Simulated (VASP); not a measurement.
The system is Bi2Pd (Froodite).

```
CELL_PARAMETERS angstrom
6.37000 -2.12500 0.00000
6.37000 2.12500 0.00000
-1.23385 0.00000 5.52900
ATOMIC_POSITIONS crystal
Bi 0.42400 0.42400 0.20400
Bi 0.57600 0.57600 0.79600
Bi 0.84400 0.84400 0.67900
Bi 0.15600 0.15600 0.32100
Pd 0.77400 0.77400 0.18000
Pd 0.22600 0.22600 0.82000
```

```yaml
Program: VASP 6.6.1
Task: relaxation of cell and atoms
Functional: RPBE
Dispersion: D4
Potentials_or_basis: VASP PAW PBE potentials, release 64 (Bi_d, Pd)
Cutoff: 600 eV
k_mesh: 5 × 5 × 4
Occupations: fermi-dirac, width 0.05 eV
Spin: no spin polarisation
```

At the start: pressure 0.6 GPa; volume 24.95 Å³/atom.

Task: Where does the relaxation end?

Result: Over 16 steps the energy falls by 14.4 meV/atom and the volume is 24.68 Å³/atom (-1.1 %); space group C2/m (No. 12, to 0.05 Å).

Step by step:
```tsv
step	energy change (eV)	largest force (eV/Å)	pressure (GPa)	volume (Å³)
1	0.0000	0.4876	0.63	149.68
2	-0.0411	0.2383	-1.21	151.83
3	-0.0421	0.1973	-1.51	152.20
4	-0.0713	0.1602	-0.47	149.53
5	-0.0748	0.1492	0.07	148.33
6	-0.0782	0.1030	0.01	148.23
7	-0.0810	0.0709	-0.08	148.05
8	-0.0823	0.0580	0.11	147.71
9	-0.0827	0.0486	0.29	147.39
10	-0.0835	0.0508	0.14	147.64
11	-0.0840	0.0536	-0.04	147.93
12	-0.0840	0.0543	-0.07	147.99
13	-0.0845	0.0468	-0.07	148.00
14	-0.0856	0.0237	-0.03	148.03
15	-0.0861	0.0245	0.03	148.10
16	-0.0862	0.0152	0.01	148.08
```

Final structure:
```cif
data_structure
_symmetry_space_group_name_H-M 'P 1'
_symmetry_Int_Tables_number 1
_cell_length_a 6.6585
_cell_length_b 6.6585
_cell_length_c 5.6623
_cell_angle_alpha 101.626
_cell_angle_beta 101.626
_cell_angle_gamma 37.132
_cell_volume 148.08
loop_
_atom_site_label
_atom_site_type_symbol
_atom_site_fract_x
_atom_site_fract_y
_atom_site_fract_z
_atom_site_occupancy
Bi1 Bi 0.43189 0.43189 0.21179 1
Bi2 Bi 0.56811 0.56811 0.78821 1
Bi3 Bi 0.84554 0.84554 0.68366 1
Bi4 Bi 0.15446 0.15446 0.31634 1
Pd1 Pd 0.77847 0.77847 0.17174 1
Pd2 Pd 0.22153 0.22153 0.82826 1
```

Caveat: the PAW data sets were made with another functional, which shifts forces and pressure a little; pairwise dispersion overbinds metals, which lowers pressure and volume.

The RPBE+D4 cell relaxation behind this (6 atoms in its input) needed 39 min of wall time on one MPI rank of AMD EPYC 9R45 (Zen 5). Command: `mpirun -np 1 vasp_std > vasp.out`. The host was shared with other jobs, which can slow a run.
